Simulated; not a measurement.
TiPd: do energies and stresses tell the same story?

These are results of DFT r2SCAN, scalar-relativistic, plane waves, PAW, not measurements.

Cutoff 500 eV; k points 14×14×14 on the computed 2-atom cell (Γ-centred); Gaussian smearing, width 0.10 eV; no spin polarisation.

Relaxed cell: Pm-3m, a = 3.155 Å, b = 3.155 Å, c = 3.155 Å, α = 90.00°, β = 90.00°, γ = 90.00°, 2 atoms in the primitive cell. Whether it is the stable form of this composition wasn't checked.

Energies at zero smearing and pressures from the stress tensor, at volumes with shape and atoms relaxed:
```csv
V (Å³/atom),E − E(first) (meV/atom),P (GPa)
14.766,0.00,11.68
15.237,-24.68,5.36
15.708,-32.26,-0.01
16.180,-25.30,-4.57
16.651,-5.99,-8.44
```

Problem. Check P = −dE/dV between neighbouring volumes, and get the bulk modulus from the pressures alone.

Solution. With 1 eV/Å³ = 160.2 GPa:
| middle V (Å³/atom) | −ΔE/ΔV (GPa) | mean P (GPa) |
| --- | --- | --- |
| 15.001 | 8.392 | 8.519 |
| 15.473 | 2.575 | 2.671 |
| 15.944 | -2.366 | -2.294 |
| 16.415 | -6.563 | -6.508 |

The two differ by 0.13 GPa at most. The mean of two end pressures misses the average over a step by about ΔV² P″/12, up to 0.09 GPa here; with that taken off 0.04 GPa remains. The stress is the derivative of the free energy, not of the energy at zero smearing, and with free energies 0.00 GPa remains. Around V = 15.708 Å³/atom, the two neighbours give B = −V ΔP/ΔV = 15.708 × 9.93 / 0.942 = 165.5 GPa, against B0 = 164.4 GPa from the Birch–Murnaghan fit of the energies.

Wall time of the runs with 2 atoms in the input, where recorded: r2SCAN single point (5 runs), 6.5 to 25 s each; r2SCAN cell relaxation, 37 s. They ran on one thread of Arm Neoverse V2. Launch command: `dft run input.yaml --threads 1 --pin off --max-ram 2560MiB --backend cpu --events-out ev --progress --plain --runs-dir out`. The times give a sense of scale, and aren't a controlled comparison. The hosts were shared with other jobs. The program was a development build.
